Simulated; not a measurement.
# One run on EuSe (Fm-3m): spin–orbit coupling in one pass over the collinear state, moments along [001]

Computed with an electronic-structure code, DFT, PBE, all-electron LAPW, Dirac equation with spin-orbit coupling.

Command: `dft run input.yaml --threads 4 --pin off --max-ram 8192MiB --backend cpu --events-out ev --progress --plain --runs-dir out`

The folder start holds the state saved by an earlier run of the same cell (collinear, scalar-relativistic); this run solves the spinor bands once in its potential and doesn't iterate.

```yaml
crystal:
  lattice:
    - [0.0, 3.0955, 3.0955]
    - [3.0955, 0.0, 3.0955]
    - [3.0955, 3.0955, 0.0]
  atoms:
    - { symbol: Eu, position: [0.0, 0.0, 0.0], spin: 6.8, spin_axis: [0.0, 0.0, 1.0] }
    - { symbol: Se, position: [0.5, 0.5, 0.5] }
magnetization:
  noncollinear: true
  spin_orbit: true
kpoints:
  mp_grid: { grid: [8, 8, 8] }
scf:
  occupations: { method: fermi_dirac, width: 0.05 }
hamiltonian:
  xc: pbe
  pseudopotentials: { kind: all_electron, lapw: { basis_error: 0.00025 } }
output:
  eigenvalues: false
  hubbard: { sites: [{ species: Eu, l: f }] }
checkpoint:
  read: start
  post_process_only: true
```

Output:

```
Warning: checkpoint.read: spin treatment differs: saved collinear, current noncollinear; the saved charge density seeds this run and the saved magnetisation is carried along the axis that this deck's starting moments share; the saved density holds an absolute magnetisation of 7.4e0 μB; saved orbitals and DFT+U occupations are not carried
Warning: checkpoint.read: magnetization.spin_orbit differs: this deck has the coupling, and the saved state was converged under scalar relativity for Eu, Se (and on the j-weighted average for any other species). The pass solves this deck's Hamiltonian once at the saved density, which is not self-consistent under the coupling. Its levels lack that density's response to the spin–orbit term and to th …
settings of this run that can trade accuracy for cost: output.eigenvalues: false. Do not mix this run's numbers with those of runs without the same settings; the input reference describes each key
Eu: projections on atomic orbitals take those of the free atom 1s2 2s2 2p6 3s2 3p6 3d10 4s2 4p6 4d10 4f7 5s2 5p6 5d0 6s2, of charge +0.00 (hamiltonian.pseudopotentials.projection_atoms)
Se: projections on atomic orbitals take those of the free atom 1s2 2s2 2p6 3s2 3p6 3d10 4s2 4p4, of charge +0.00 (hamiltonian.pseudopotentials.projection_atoms)
LAPW: plane waves up to 8.107 Å⁻¹, error target 2.5e-4 eV per atom; Dirac's equation on spinors; Se in spheres of 1.386 Å, 24 of its electrons in bands; Eu in spheres of 1.710 Å, 33 of its electrons in bands (how accurate: hamiltonian.pseudopotentials.lapw.basis_error, Limitations)
Engine: dft
Pseudopotentials: kind: all_electron
Pseudopotential: Eu, LAPW, valence charge 33, lapw/all_electron/dirac/gaussian/Eu, Dirac's equation, gaussian nucleus
Pseudopotential: Se, LAPW, valence charge 24, lapw/all_electron/dirac/gaussian/Se, Dirac's equation, gaussian nucleus
Functional definition: PBE
  parameter kappa = 0.804
  parameter beta = 0.06672455060314922
  exchange = pbe_x(kappa = kappa, mu = beta*pi^2/3)
  correlation = pbe_c(beta = beta)
Crystal: 2 atoms, lattice volume = 59.323 Å³
Basis set: ecut = 250.38078413371346 eV, 531 PW (Γ), exchange–correlation at level 2
Bands: 70, of which v1, the nominal top of the filled ones, is band 57 counted from 1 (56 counted from 0)
Symmetry: 8 space group operations + 8 with time reversal
Magnetic group: BNS 139.537 (UNI 1197), of the structure as read, at distance tolerance 3.9e-5 Å
[...]
Functional: x = pbe(κ = 0.804, μ = 0.2195149727645171), c = pbe(β = 0.06672455060314922)
NSCF: frozen V_eff on 59 k-points
the basis was enlarged: its passes take 44.2 MiB over the memory plan, 4 of 4 planned eigensolver slots
SCF 1: post-processed at a frozen density that is not taken as self-consistent under this run
WARN: this state was not checked for a lower one beside it: the run's test of it (scf.lower_state_search) could not run behind this SCF: none is made under non-collinear spin (noncollinear)
post-processed at a frozen density that is not taken as self-consistent under this run (a non-self-consistent diagonalisation pass)
Frozen density: not held to its close: it was read across a difference from the run that saved it, as the warnings at the start of the run say
Magnetization: |M| = 6.9383 μB,  M = (+0.0000, +0.0000, +6.9383) μB
Absolute magnetization: 7.0646 μB (∫|m|)
  site 0: m = (+0.0000, +0.0000, +6.8523) μB, |m| = 6.8523 μB  (R = 1.71 Å)
  site 1: m = (+0.0000, +0.0000, -0.0615) μB, |m| = 0.0615 μB  (R = 1.39 Å)
Free energy (F): not given: this pass's two estimates of its total disagree by 1.108e-1 eV and its dr2_mag is 3.551e-4 eV, 1.112e-1 eV together, over the energy gate of 1.000e-4 eV (scf.convergence.dr2_threshold). Run an SCF of this deck for it, without checkpoint.post_process_only or, of a chain, under workflow.steps: [scf]
Harris-Foulkes:  -361426.244987 eV
Entropy (-TS):   -0.011840 eV (-5.920 meV/atom)
Fermi energy:    12.208042 eV
--- Occupation matrices: 1 shell (Löwdin-built; ε = 2.00e-2, provisional) ---
  Eu0 f_4F: site group Oh (m-3m)
  Eu0 f_4F spinor Tr n = 6.8599  λ = 0.000 0.002 0.002 0.002 0.005 0.005 0.006 0.925 0.977 0.981 0.981 0.989 0.992 0.993  [7× z3 0.14 (T2u 0.43) G3/2u(0.56) | x(x2-3y2) 0.49 (T1u 0.73) G3/2u(0.52) | 6× xyz 0.17 (T2u 0.46) G3/2u(0.59)]
  Tr n, λ and their labels are of the run-group-symmetrised matrices; stabiliser: 16 of 96 elements of G0×{1,Θ} (closed), max defect 3.6e-15 at τ = 4.2e-3
settings of this run that can trade accuracy for cost: output.eigenvalues: false. Do not mix this run's numbers with those of runs without the same settings; the input reference describes each key
```

Site moments (μB): Eu1 (0.00, 0.00, 6.85); Se2 (0.00, 0.00, -0.06). Cell moment 6.94 μB.

Without U a semilocal functional puts the f levels too near the Fermi level, which can change moments and the order of magnetic states; site and cell moments are spin moments. In at least one run the program's final test of stability wasn't made or came to no verdict. With open f shells a run can end in a state that isn't the lowest. These are results for the start and cell typed. The real compound can order otherwise, in a larger cell, or not at all, since semilocal functionals at zero temperature often overstate magnetism.

It took 11 s on 4 threads of Intel(R) Xeon(R) 6975P-C (Granite Rapids), with other jobs on the host, peak memory 1.1 GiB.
